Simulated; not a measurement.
## KY3F10 — quadrupolar parameters

The cell is a computed structure from the Materials Project (it need not be an observed phase), taken as it stands.

Space group Fm-3m (No. 225); a = 11.5305 Å.

| site | Wyckoff | site symmetry | x | y | z |
| --- | --- | --- | --- | --- | --- |
| K | 8c | -43m | 0.7500 | 0.7500 | 0.7500 |
| Y | 24e | 4m.m | 0.5000 | 0.5000 | 0.7599 |
| F9 | 32f | .3m | 0.6122 | 0.6122 | 0.8878 |
| F17 | 48i | m.m2 | 0.6659 | 0.6659 | 0.5000 |

One atom of each set is listed; the run and its k-mesh use a cell of 28 atoms with edges of 8.15, 8.15, 8.15 Å.

Computed with an electronic-structure code: DFT, r2SCAN, plane waves and PAW, scalar-relativistic, 500 eV cutoff, Γ-centred 4×4×4 k-points, Fermi–Dirac smearing 0.02 eV.

V_zz is the principal component of the electric field gradient with the largest magnitude, η = (V_xx − V_yy)/V_zz and C_Q = eQV_zz/h.

⁴¹K: I = 3/2, Q = 73.40 mb. Q values from Pyykkö, Mol. Phys. 116, 1328 (2018).

Question: Which values are expected at the nuclei?

Answer: 

```tsv
site	atoms	first shell	V_zz (10²¹ V/m²)	η	C_Q (MHz)
K	2	16 F at 2.75–3.19 Å	0.00	–	0
Y	6	8 F at 2.20–2.35 Å	4.23	0.00	–
F9	8	3 Y at 2.35 Å, 1 K at 2.75 Å	-1.96	0.00	–
F17	12	2 Y at 2.20 Å, angle 149°; also 2 K at 3.19 Å	4.85	0.32	–
```

An axis of threefold or higher order runs through Y and F9, so V_zz lies along it and η is zero. K sits on a cubic site, where every gradient vanishes. At F17 V_zz runs parallel to the line that joins its two neighbours (within 1°).

Y, F have no stable isotope with a ground-state quadrupole moment in the table, so no C_Q is given.

Without spin–orbit coupling (the program notes it for Y) the gradients can shift by some per cent, and by up to a factor of two, as the program warns.

Run time: the run behind this (28 atoms in its input) needed 2.7 min (wall time) on one thread of Arm Neoverse N1. Launch command: `dft run input.yaml --threads 1 --pin off --max-ram 2560MiB --backend cpu --events-out ev --progress --plain --runs-dir out`. The host was shared, and the program was a development build.
